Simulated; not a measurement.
## Pb: equation of state with HSE06

The system is Pb.

```
CELL_PARAMETERS angstrom
3.48000 0.00000 0.00000
-1.74000 3.01377 0.00000
0.00000 0.00000 5.59000
ATOMIC_POSITIONS crystal
Pb 0.66667 0.33333 0.75000
Pb 0.33333 0.66667 0.25000
```

This isn't the form of Pb at room conditions, which is fcc.

```json
{"Program": "unnamed code", "Task": "equation of state", "Functional": "HSE06", "Potentials or basis": "built-in PAW", "Cutoff": "420 eV", "Density cutoff": "1680 eV", "k mesh": "6 × 6 × 4", "Occupations": "fermi-dirac, width 0.05 eV", "Spin": "no spin polarisation"}
```

```
Equilibrium volume                        : 31.14 Å³/atom (rough: see the caveat)
Bulk modulus at fixed shape and positions : 48 GPa (rough)
```

Energy against volume, from the lowest point:
```tsv
volume (Å³/atom)	energy (meV/atom)
27.555	68.12
28.141	46.81
28.727	29.75
29.314	16.71
29.900	7.54
30.486	2.06
31.073	0.00
```

All runs of the series together: 110 s on 2 threads of AMD EPYC 7R13 Processor (Zen 3), on a shared host.

Caveat: the fit is doubtful: noisy points or a state that changes with volume; the minimum lies near or beyond the end of the volumes run; the cell was scaled at fixed shape and fractional positions, which overstates the stiffness of a crystal with free parameters, most of all of layers and chains; the PAW data sets were made with another functional, which shifts forces and pressure a little. The run has no spin-orbit coupling, so splittings on Pb are missing.
